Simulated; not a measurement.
Field gradients at the nuclei in KLuC₂O₆

The cell is a computed structure from the Materials Project (it need not be an observed phase), atoms as given.

```cif
data_KLuC2O6
_symmetry_space_group_name_H-M 'C2/c'
_symmetry_Int_Tables_number 15
_cell_length_a 8.4617
_cell_length_b 9.3999
_cell_length_c 6.8625
_cell_angle_alpha 90.000
_cell_angle_beta 110.772
_cell_angle_gamma 90.000
loop_
_atom_site_label
_atom_site_type_symbol
_atom_site_symmetry_multiplicity
_atom_site_Wyckoff_symbol
_atom_site_fract_x
_atom_site_fract_y
_atom_site_fract_z
K K 4 e 0.5000 0.1203 0.7500
Lu Lu 4 e 0.5000 0.5955 0.7500
C C 8 f 0.2319 0.8776 0.7560
O9 O 8 f 0.3325 0.7722 0.7788
O13 O 8 f 0.2656 0.9843 0.8835
O17 O 8 f 0.5832 0.3822 0.6043
```

One atom of each set is listed; the run and its k-mesh use a cell of 20 atoms with edges of 6.32, 6.32, 6.86 Å.

Level of theory: DFT, PBE, plane waves and PAW, scalar-relativistic, 420 eV cutoff, Γ-centred 4×4×4 k-points, Fermi–Dirac smearing 0.02 eV.

Conventions: |V_zz| ≥ |V_yy| ≥ |V_xx|, η = (V_xx − V_yy)/V_zz, C_Q = eQV_zz/h.

³⁹K: I = 3/2, Q = 60.30 mb; ¹⁷⁶Lu: I = 7, Q = 4970 mb; ¹⁷O: I = 5/2, Q = -25.58 mb. Q values from Pyykkö, Mol. Phys. 116, 1328 (2018).

| site | atoms | first shell | V_zz (10²¹ V/m²) | η | C_Q (MHz) |
| --- | --- | --- | --- | --- | --- |
| K | 2 | 10 O at 2.77–3.20 Å; also 6 C at 3.11–3.34 Å, 2 O at 3.60 Å | 0.80 | 0.69 | 1.16 |
| Lu | 2 | 8 O at 2.24–2.45 Å | -9.64 | 0.73 | -1158 |
| C | 4 | 3 O at 1.28–1.32 Å | 2.31 | 0.28 | – |
| O9 | 4 | 1 C at 1.28 Å, 1 Lu at 2.24 Å, angle 168°; also 2 K at 3.10–3.20 Å | -12.75 | 0.97 | 7.89 |
| O13 | 4 | 1 C at 1.29 Å; also 1 Lu at 2.35 Å, 2 K at 2.77 Å | 10.94 | 0.86 | -6.76 |
| O17 | 4 | 1 C at 1.32 Å, 2 Lu at 2.29–2.45 Å; also 1 K at 2.84 Å | 12.27 | 0.56 | -7.59 |

At C V_zz stands upright on the plane through its three neighbours (within 3°). At O17 V_zz points along its shortest bond, to C (within 4°).

C has no stable isotope with a ground-state quadrupole moment in the table, so no C_Q is given.

The largest force is 0.6 eV/Å, so the atoms aren't at the calculated equilibrium and relaxing them would move these values. Without spin–orbit coupling the gradients at and beside Lu can be off by some per cent, at some sites by more. Where η is near 1 the sign of V_zz means little.

Time and hardware: the run behind this (20 atoms in its input) took 94 s (wall time) on one thread of Arm Neoverse V1. Launch command: `dft run input.yaml --threads 1 --pin off --max-ram 2560MiB --backend cpu --events-out ev --progress --plain --runs-dir out`. The host was shared, so the time is rough. The program was a development build.
